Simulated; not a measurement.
Strain response of BPd$_{2}$

Computed with DFT r2SCAN, scalar-relativistic, plane waves, PAW. Run with 500 eV cutoff, 8×8×12 k-mesh, Gaussian smearing of 0.10 eV, no spin polarisation.

Starting point, cell and atoms relaxed:

```xyz
6
Lattice="4.7072 0.0000 0.0000 0.0000 5.1383 0.0000 0.0000 0.0000 3.1471" Properties=species:S:1:pos:R:3 pbc="T T T"
B     0.0000    0.0000    0.0000
B     2.3536    2.5691    1.5735
Pd    1.2005    1.7662    0.0000
Pd    3.5067    3.3721    0.0000
Pd    3.5541    0.8029    1.5735
Pd    1.1531    4.3353    1.5735
```

Deformation: shear that moves c along a by the strain times its height over the a-b plane, the cell held and the atoms relaxed, all within the symmetry that the strain leaves. Energies are extrapolated to zero smearing. Stress is positive in compression, on the Cartesian axes of the cell above.

| strain (%) | ΔE (meV/atom) | a (Å) | b (Å) | c (Å) | σxx (GPa) | σyy (GPa) | σzz (GPa) | σyz (GPa) | σxz (GPa) | σxy (GPa) |
| --- | --- | --- | --- | --- | --- | --- | --- | --- | --- | --- |
| -1.5 | 0.3 | 4.707 | 5.138 | 3.147 | 0.01 | 0.04 | -0.02 | 0.00 | 0.60 | 0.00 |
| +0.0 | 0.0 | 4.707 | 5.138 | 3.147 | 0.01 | 0.04 | 0.01 | 0.00 | 0.00 | 0.00 |
| +1.5 | ? | 4.707 | 5.138 | 3.147 | ? | ? | ? | ? | ? | ? |

(1) Fill in the row at +1.5 %.

## Answers

(1) ΔE 0.3 meV/atom; σxx 0.01 GPa; σyy 0.04 GPa; σzz -0.02 GPa; σyz 0.00 GPa; σxz -0.61 GPa; σxy 0.00 GPa.

Cost: 3 runs of about 14 core-minutes in all, on Arm Neoverse V2 (shared hosts).